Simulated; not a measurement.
What DFT gives for ScCuO2

```xyz
8
Lattice="3.2241 0.0000 0.0000 -1.6120 2.7921 0.0000 0.0000 0.0000 11.3672" Properties=species:S:1:pos:R:3 pbc="T T T"
Cu   -0.0002    1.8615    2.8418
Cu    1.6119    0.9306    8.5254
Sc    0.0000    0.0000    0.0000
Sc    0.0000    0.0000    5.6836
O    -0.0002    1.8615    1.0224
O     1.6119    0.9306    6.7059
O    -0.0002    1.8615    4.6612
O     1.6120    0.9309   10.3448
```

The numbers come from plane-wave PAW DFT: PBE, with U_eff = 5.52 eV on Cu d (all-electron-ortho-atomic projectors), collinear spin, 420 eV, 8×8×2 Γ-centred k points, fermi-dirac occupations (width 0.1 eV). Nothing was relaxed.

The state carries no moments; the state need not be the lowest.

Where is the largest force?

The largest is on O6 (and as large on other atoms): 0.71 eV/Å, components (0.00, 0.00, -0.71). It makes 180° with the line to a nearest neighbour, Cu2 at 1.82 Å, pointing away from it.

Is the cell too large or too small?

The pressure is 4.1 GPa (compression positive), so with the atoms held at these fractions the cell would first expand. The principal stresses 1.5, 1.5, 9.4 GPa differ, so its shape would change too.

Give the Bader charges.

Bader charges in e: Sc +2.03, Cu +0.53, O -1.28. In the mean Sc gives up most and O takes most.

Metal or insulator? Give the gap.

The gap is 3.20 eV, indirect or between spins (the least direct gap found is 3.25 eV). A semilocal functional usually gives too small a gap.

Origin: a database entry at a rescaled volume. Caveats: the input typed no starting moments.

Cost: the run behind this (8 atoms in its input) needed 2 min of wall time on one thread (processor not recorded). The program was a development build.
